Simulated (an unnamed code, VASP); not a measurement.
# Ti: VASP beside the unnamed code

The input INCAR:

```
  AGGAC = 1.0
  AGGAX = 1.0
  ALDAC = 0.0
  ALDAX = 1.0
  ALGO = Normal
  EDIFF = 1E-6
  EDIFFG = -0.01
  ENCUT = 600
  GGA = B5
  IBRION = 2
  ISIF = 3
  ISMEAR = -1
  IVDW = 13
  LASPH = T
  LCHARG = F
  LREAL = F
  LWAVE = F
  NELM = 100
  NSW = 60
  PREC = Accurate
  SIGMA = 0.05
  VDW_A1 = 0.44488865
  VDW_A2 = 4.0933009
  VDW_S6 = 1.0
  VDW_S8 = 2.34076671
```

Contents of KPOINTS:

```
k-points
0
Gamma
  11 11 11
```

File POSCAR:

```
Ti
1.0
   -1.6410000000      1.6410000000      1.6410000000
    1.6410000000     -1.6410000000      1.6410000000
    1.6410000000      1.6410000000     -1.6410000000
Ti
1
Direct
    0.0000000000      0.0000000000      0.0000000000
```

Contents of input.yaml:

```yaml
crystal:
  lattice:
    - [-1.641, 1.641, 1.641]
    - [1.641, -1.641, 1.641]
    - [1.641, 1.641, -1.641]
  atoms:
    - { symbol: Ti, position: [0.0, 0.0, 0.0] }
hamiltonian:
  xc: blyp
  pseudopotentials: { kind: paw }
  dispersion: d4
kpoints:
  mp_grid: { grid: [11, 11, 11] }
scf:
  occupations: { method: fermi_dirac, width: 0.05 }
output:
  forces: true
  stress: true
relax:
  f_tol: 0.01
  max_steps: 40
  cell: { stress_tol: 0.05 }
```

This isn't the form of Ti at room conditions, which is hcp.

Alike in both runs: task relaxation of cell and atoms; functional BLYP; dispersion D4; k mesh 11 × 11 × 11; occupations fermi-dirac, width 0.05 eV; no spin polarisation.

|  | VASP | unnamed code |
| --- | --- | --- |
| version | VASP 6.6.1 | unnamed code |
| potentials or method | VASP PAW PBE potentials, release 64 (Ti_sv) | unnamed-code PAW |
| plane-wave cutoff (eV) | 600 | 420 |
| valence electrons in the cell | 12 | 12 |

```csv
,VASP,unnamed code,unnamed code less VASP
relaxed volume (Å³/atom),17.02,17.02,+0.006
relaxed cell length with the largest relative difference (Å),2.806,2.807,+0.0004
energy change over the relaxation (meV/atom),-8,-8,+0.1
```

Caveats: the PAW data sets were made with another functional, which shifts forces and pressure a little (VASP); pairwise dispersion overbinds metals, which lowers pressure and volume (VASP); the plane-wave basis is chosen anew once the cell has moved, so the energies of steps on either side of that aren't comparable (unnamed code); the PAW data sets come from PBE, with cores solved anew for the run's functional, which leaves a small shift of forces and pressure (unnamed code).

Cost of the runs:

|  | VASP | unnamed code |
| --- | --- | --- |
| wall time | not given | 2.8 s |
| run on | 1 core | 2 threads |
| processor | AMD EPYC 7R13 | Intel Xeon at 2.7 GHz |
| launch command | `mpirun -np 1 vasp_std > vasp.out` | `dft run input.yaml --threads 2 --pin off --max-ram 5632MiB --backend cpu --events-out ev --progress --plain --runs-dir out` |

Each run was timed once on a shared host, so it is rough. The unnamed code's time covers its whole relaxation, of 5 steps. The unnamed code was a development build.
